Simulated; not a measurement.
# YSe: what relativity and spin–orbit coupling change

```
Y Se
1.0
     0.00000    2.87838    2.87838
     2.87838    0.00000    2.87838
     2.87838    2.87838    0.00000
Y Se
1 1
Direct
  0.50000 0.50000 0.50000
  0.00000 0.00000 0.00000
```

Atoms are numbered in the order listed.

The conventional cell has a = 5.757 Å, b = 5.757 Å, c = 5.757 Å, α = 90.00°, β = 90.00°, γ = 90.00°. Around Y (atom 1) lie 6 Se at 2.88 Å. Se (atom 2) has 6 Y at 2.88 Å as nearest neighbours.

Structure from Materials Project entry mp-2637 (possibly hypothetical), not relaxed further.

Spin polarisation is left out, and whether a magnetic state lies lower isn't shown here.

One fixed cell is solved with PBE by all-electron LAPW under different relativistic treatments. Pressure is positive in compression.

The runs use a Γ-centred 11×11×11 k mesh, Fermi–Dirac smearing of 0.03 eV, basis error target 0.5 meV/atom, no spin polarisation.

```csv
setting,P (GPa)
scalar-relativistic,0.57
non-relativistic,?
with spin–orbit coupling,0.56
"scalar-relativistic, point nuclei",0.57
```

(1) What belongs in the row "non-relativistic", column "P (GPa)"?

Answers

(1) 1.16.

Run times: 4 timed runs behind this (inputs of 2 atoms) took 13 s to 2.5 min of wall time each, on one thread (processor not recorded). The program was a development build.
